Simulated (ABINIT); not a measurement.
# BaO2 (I4/mmm) in ABINIT: reference runs

Reference runs on BaO2: the cell as given.

Program: ABINIT 10.8.3 (patched build). These are calculated values, not measurements. Logs are shortened: lines on timing, memory, paths and dates and some standing lists are left out, and cuts for length are marked. The log counts tension as positive stress, the text compression.

**1. The structure**

The structure is tetragonal, space group I4/mmm (No. 139). The conventional cell has a = 3.802 Å, b = 3.802 Å, c = 6.779 Å, α = 90.00°, β = 90.00°, γ = 90.00°. Ba (site symmetry 4/mmm) has 10 O at 2.65 to 2.79 Å as nearest neighbours. O (site symmetry 4mm) has 1 O at 1.48 Å as nearest neighbours.

**2. Single point, PBE**

Contents of run.abi:

```
# Pseudopotentials
pp_dirpath "./"
pseudos "Ba.GGA_PBE-JTH.xml, O.GGA_PBE-JTH.xml"

# Structure
acell 4.3259028849 4.3259028849 4.3259028849 Angstrom
rprim
    -0.4393996006     0.4393996006     0.7834896183
     0.4393996006    -0.4393996006     0.7834896183
     0.4393996006     0.4393996006    -0.7834896183
ntypat 2
znucl 56 8
natom 3
typat 1 2 2
xred
     0.0000000000     0.0000000000     0.0000000000
     0.6093000000     0.6093000000     0.0000000000
     0.3907000000     0.3907000000     0.0000000000

# Plane-wave basis
ecut 625.861884 eV
pawecutdg 45.0
pawxcdev 0

# k points
kptopt 1
ngkpt 10 10 10
nshiftk 1
shiftk 0.0 0.0 0.0

# Exchange and correlation
ixc 11

# Bands and occupations
nband 15
occopt 3
tsmear 0.05 eV

# SCF cycle
nstep 100
tolvrs 1.0e-9

# Output
iomode 3
prtwf 0
prtden 0
prteig 0
prtebands 0
enunit 2
```

Potentials or basis: JTH PAW PBE v2.0.

The run is started by

```bash
abinit run.abi > log 2>&1
```

run.abo:

```text
.Version 10.8.3 of ABINIT
 Symmetries : space group I4/m m m (#139); Bravais tI (body-center tetrag.)
================================================================================
 Values of the parameters that define the memory need of the present run
     intxc =       0    ionmov =       0      iscf =      17    lmnmax =      18
     lnmax =       6     mgfft =      36  mpssoang =       3    mqgrid =    3001
     natom =       3  nloc_mem =       2    nspden =       1   nspinor =       1
    nsppol =       1      nsym =      16    n1xccc =       1    ntypat =       2
    occopt =       3   xclevel =       2
       mpw =        1762          nfft =       46656          nkpt =         102
 PAW method is used; the additional fine FFT grid is defined by:
   mgfftf=        50    nfftf =    125000
================================================================================
================================================================================

--------------------------------------------------------------------------------
------------- Echo of variables that govern the present computation ------------
--------------------------------------------------------------------------------
 -outvars: echo values of preprocessed input variables --------
            acell      8.1747716997E+00  8.1747716997E+00  8.1747716997E+00 Bohr
              amu      1.37327000E+02  1.59994000E+01
             ecut      2.30000000E+01 Hartree
           enunit           2
                       outvar_i_n : Printing only first  50 k-points.
              ixc          11
                       outvar_i_n : Printing only first  50 k-points.
         kptrlatt       10    0    0      0   10    0      0    0   10
          kptrlen      7.18398284E+01
            natom           3
            nband          15
            ngfft          36      36      36
          ngfftdg          50      50      50
             nkpt         102
            nstep         100
             nsym          16
           ntypat           2
                       prtocc : prtvol=0, do not print more k-points.
           occopt           3
        pawecutdg      4.50000000E+01 Hartree
         pawxcdev           0
           prtden           0
        prtebands           0
           prteig           0
            prtwf           0
            rprim     -4.3939960060E-01  4.3939960060E-01  7.8348961830E-01
                       4.3939960060E-01 -4.3939960060E-01  7.8348961830E-01
                       4.3939960060E-01  4.3939960060E-01 -7.8348961830E-01
          spgroup         139
           tolvrs      1.00000000E-09
           tsmear      1.83746611E-03 Hartree
            typat      1  2  2
           useylm           1
                       outvars : Printing only first  50 k-points.
           xangst      0.0000000000E+00  0.0000000000E+00  0.0000000000E+00
                      -5.0537692683E-17  5.0142809815E-17  4.1302009801E+00
                       5.0213646345E-17 -5.0466856153E-17  2.6483990201E+00
            xcart      0.0000000000E+00  0.0000000000E+00  0.0000000000E+00
                      -9.5502398206E-17  9.4756177734E-17  7.8049486974E+00
                       9.4890039375E-17 -9.5368536565E-17  5.0047488201E+00
             xred      0.0000000000E+00  0.0000000000E+00  0.0000000000E+00
                       6.0930000000E-01  6.0930000000E-01 -1.0387280818E-19
                       3.9070000000E-01  3.9070000000E-01 -6.6606115468E-20
            znucl       56.00000    8.00000

================================================================================

 chkinp: Checking input parameters for consistency.

================================================================================
== DATASET  1 ==================================================================

--- !DatasetInfo
iteration_state: {dtset: 1, }
dimensions: {natom: 3, nkpt: 102, mband: 15, nsppol: 1, nspinor: 1, nspden: 1, mpw: 1762, }
cutoff_energies: {ecut:  23.0, pawecutdg:  45.0, }
electrons: {nelect:   2.20000000E+01, charge:   0.00000000E+00, occopt:   3.00000000E+00, tsmear:   1.83746611E-03, }
meta: {optdriver: 0, ionmov: 0, optcell: 0, iscf: 17, paral_kgb: 0, }
...

 Exchange-correlation functional for the present dataset will be:
  GGA: Perdew-Burke-Ernzerhof functional - ixc=11
  J.P.Perdew, K.Burke, M.Ernzerhof, PRL 77, 3865 (1996)

 Real(R)+Recip(G) space primitive vectors, cartesian coordinates (Bohr,Bohr^-1):
 R(1)= -3.5919914  3.5919914  6.4048488  G(1)=  0.0000000  0.1391986  0.0780659
 R(2)=  3.5919914 -3.5919914  6.4048488  G(2)=  0.1391986  0.0000000  0.0780659
[... 75 lines left out ...]
fermie    :   1.56988476E-01
cartesian_stress_tensor: # hartree/bohr^3
- [ -1.33232805E-04,   0.00000000E+00,   0.00000000E+00, ]
- [  0.00000000E+00,  -1.33232805E-04,   0.00000000E+00, ]
- [  0.00000000E+00,   0.00000000E+00,  -1.70027200E-04, ]
pressure_GPa:   4.2807E+00
xred      :
- [  0.0000E+00,   0.0000E+00,   0.0000E+00, Ba]
- [  6.0930E-01,   6.0930E-01,  -1.0387E-19,  O]
- [  3.9070E-01,   3.9070E-01,  -6.6606E-20,  O]
cartesian_forces: # hartree/bohr
- [ -0.00000000E+00,   7.22801448E-20,  -0.00000000E+00, ]
- [ -2.33163247E-19,   5.59573320E-20,   1.27042852E-03, ]
- [  2.33163247E-19,  -1.28237477E-19,  -1.27042852E-03, ]
force_length_stats: {min:   7.22801448E-20, max:   1.27042852E-03, mean:   8.46952343E-04, }
...

 Integrated electronic density in atomic spheres:
 ------------------------------------------------
 Atom  Sphere_radius  Integrated_density
    1        2.31519          6.52249745
    2        1.41465          4.49261263
    3        1.41465          4.49261263

================================================================================

 ----iterations are completed or convergence reached----

 Mean square residual over all n,k,spin=   40.521E-08; max=  11.325E-05
 reduced coordinates (array xred) for    3 atoms
       0.000000000000      0.000000000000      0.000000000000
       0.609300000000      0.609300000000     -0.000000000000
       0.390700000000      0.390700000000     -0.000000000000
 rms dE/dt=  6.6438E-03; max dE/dt=  8.1369E-03; dE/dt below (all hartree)
    1       0.000000000000      0.000000000000      0.000000000000
    2      -0.008136902499     -0.008136902499      0.008136902499
    3       0.008136902499      0.008136902499     -0.008136902499

 cartesian coordinates (angstrom) at end:
    1      0.00000000000000     0.00000000000000     0.00000000000000
    2     -0.00000000000000     0.00000000000000     4.13020098011354
    3      0.00000000000000    -0.00000000000000     2.64839902007280

 cartesian forces (hartree/bohr) at end:
    1     -0.00000000000000     0.00000000000000    -0.00000000000000
    2     -0.00000000000000     0.00000000000000     0.00127042851524
    3      0.00000000000000    -0.00000000000000    -0.00127042851524
 frms,max,avg= 5.9888575E-04 1.2704285E-03   0.000E+00  0.000E+00  0.000E+00 h/b

 cartesian forces (eV/Angstrom) at end:
    1     -0.00000000000000     0.00000000000000    -0.00000000000000
    2     -0.00000000000000     0.00000000000000     0.06532806087902
    3      0.00000000000000    -0.00000000000000    -0.06532806087902
 frms,max,avg= 3.0795943E-02 6.5328061E-02   0.000E+00  0.000E+00  0.000E+00 e/A
 length scales=  8.174771699735  8.174771699735  8.174771699735 bohr
              =  4.325902884900  4.325902884900  4.325902884900 angstroms
 Fermi (or HOMO) energy (hartree) =   0.15699   Average Vxc (hartree)=  -0.37754
 Eigenvalues (hartree) for nkpt= 102  k points:
 kpt#   1, nband= 15, wtk=  0.00100, kpt=  0.0000  0.0000  0.0000 (reduced coord)
  -0.85333   -0.64596   -0.41388   -0.29078   -0.29044   -0.29044   -0.11714   -0.01421
  -0.01421    0.07089    0.07089    0.23671    0.28643    0.30503    0.38207
      occupation numbers for kpt#   1
   2.00000    2.00000    2.00000    2.00000    2.00000    2.00000    2.00000    2.00000
   2.00000    2.00000    2.00000    0.00000    0.00000    0.00000    0.00000
 prteigrs : prtvol=0 or 1, do not print more k-points.

 Fermi (or HOMO) energy (eV) =   4.27187   Average Vxc (eV)= -10.27338
 Eigenvalues (   eV  ) for nkpt= 102  k points:
 kpt#   1, nband= 15, wtk=  0.00100, kpt=  0.0000  0.0000  0.0000 (reduced coord)
 -23.22039  -17.57749  -11.26230   -7.91247   -7.90336   -7.90336   -3.18757   -0.38656
  -0.38656    1.92908    1.92908    6.44127    7.79424    8.30034   10.39656
 prteigrs : prtvol=0 or 1, do not print more k-points.

--- !EnergyTerms
iteration_state     : {dtset: 1, }
comment             : Components of total free energy in Hartree
kinetic             :  2.42728200160532E+01
hartree             :  1.26234869743198E+01
xc                  : -1.55544949380960E+01
Ewald energy        : -4.73571311457495E+01
psp_core            :  4.71679288584549E+00
local_psp           : -3.99711631997990E+01
PAW spherical_terms :  3.09408595678781E+00
internal            : -5.81756034506382E+01
'-kT*entropy'       : -4.23745404478753E-13
total_energy        : -5.81756034506387E+01
total_energy_eV     : -1.58303881558835E+03
...

--- !EnergyTermsDC
iteration_state     : {dtset: 1, }
comment             : '"Double-counting" decomposition of free energy'
band_energy         : -5.59238300576038E+00
Ewald energy        : -4.73571311457495E+01
psp_core            :  4.71679288584549E+00
xc_dc               : -1.22122748760459E+01
PAW spherical_terms :  2.26938871884158E+00
internal            : -5.81756074228688E+01
'-kT*entropy'       : -4.23745404478753E-13
total_energy_dc     : -5.81756074228692E+01
total_energy_dc_eV  : -1.58303892367825E+03
...

--- !EnergyTermsWithPAWCore
iteration_state     : {dtset: 1, }
comment             : 'Components of total free energy, including PAW core contributions'
Total energy        : -8.28620456691005E+03
Total energy DC     : -8.28620457088228E+03
Total energy (eV)   : -2.25479112983401E+05
Total energy DC (eV): -2.25479113091491E+05
...

 Cartesian components of stress tensor (hartree/bohr^3)
  sigma(1 1)= -1.33232805E-04  sigma(3 2)=  0.00000000E+00
  sigma(2 2)= -1.33232805E-04  sigma(3 1)=  0.00000000E+00
  sigma(3 3)= -1.70027200E-04  sigma(2 1)=  0.00000000E+00

-Cartesian components of stress tensor (GPa)         [Pressure=  4.2807E+00 GPa]
- sigma(1 1)= -3.91984447E+00  sigma(3 2)=  0.00000000E+00
- sigma(2 2)= -3.91984447E+00  sigma(3 1)=  0.00000000E+00
- sigma(3 3)= -5.00237294E+00  sigma(2 1)=  0.00000000E+00

== END DATASET(S) ==============================================================
================================================================================

 -outvars: echo values of variables after computation  --------
            acell      8.1747716997E+00  8.1747716997E+00  8.1747716997E+00 Bohr
           etotal     -5.8175607423E+01
            fcart     -0.0000000000E+00  7.2280144832E-20 -0.0000000000E+00
                      -2.3316324729E-19  5.5957332037E-20  1.2704285152E-03
                       2.3316324729E-19 -1.2823747687E-19 -1.2704285152E-03
            rprim     -4.3939960060E-01  4.3939960060E-01  7.8348961830E-01
                       4.3939960060E-01 -4.3939960060E-01  7.8348961830E-01
                       4.3939960060E-01  4.3939960060E-01 -7.8348961830E-01
           strten     -1.3323280544E-04 -1.3323280544E-04 -1.7002720050E-04
                       0.0000000000E+00  0.0000000000E+00  0.0000000000E+00
           xangst      0.0000000000E+00  0.0000000000E+00  0.0000000000E+00
                      -5.0537692683E-17  5.0142809815E-17  4.1302009801E+00
                       5.0213646345E-17 -5.0466856153E-17  2.6483990201E+00
             xred      0.0000000000E+00  0.0000000000E+00  0.0000000000E+00
                       6.0930000000E-01  6.0930000000E-01 -1.0387280818E-19
                       3.9070000000E-01  3.9070000000E-01 -6.6606115468E-20
 Calculation completed.
```

Wall time 80 s (1 thread of Arm Neoverse V2, shared host); peak memory 0.2 GiB.

Results:

| Item | Value |
| --- | --- |
| Free energy | -1583.0389 eV |
| Pressure | 4.3 GPa |
| Largest force | 0.065 eV/Å |
| Band gap on the k mesh | 2.17 eV, direct |

Forces on the atoms (eV/Å):
```
Ba   0.000  0.000  0.000
O    0.000  0.000  0.065
O    0.000  0.000 -0.065
```

Stress tensor (GPa, compression positive):
```
3.92 0.00 0.00
0.00 3.92 0.00
0.00 0.00 5.00
```

Levels at points of the mesh, in eV from the valence-band top:
| k point | band 8 | band 9 | band 10 | band 11 | band 12 | band 13 | band 14 | band 15 |
| --- | --- | --- | --- | --- | --- | --- | --- | --- |
| (0.00, 0.00, 0.00) | -3.49 | -3.49 | -1.18 | -1.18 | 3.33 | 4.69 | 5.19 | 7.29 |
| (0.50, 0.00, 0.00) | -4.74 | -4.60 | -0.46 | -0.33 | 3.14 | 5.00 | 6.03 | 7.20 |
| (0.50, 0.50, 0.00) | -3.22 | -3.14 | -2.29 | -0.24 | 4.91 | 6.38 | 6.59 | 7.96 |
| (0.50, 0.50, 0.50) | -3.48 | -3.48 | 0.00 | 0.00 | 2.17 | 4.41 | 5.97 | 8.00 |

Caveat: this set's barium file shifts pressures by 1.5 GPa and gaps by 0.1 eV against other sets; spin-orbit coupling is left out, which moves the levels of the heavy elements; the atomic spheres overlap.
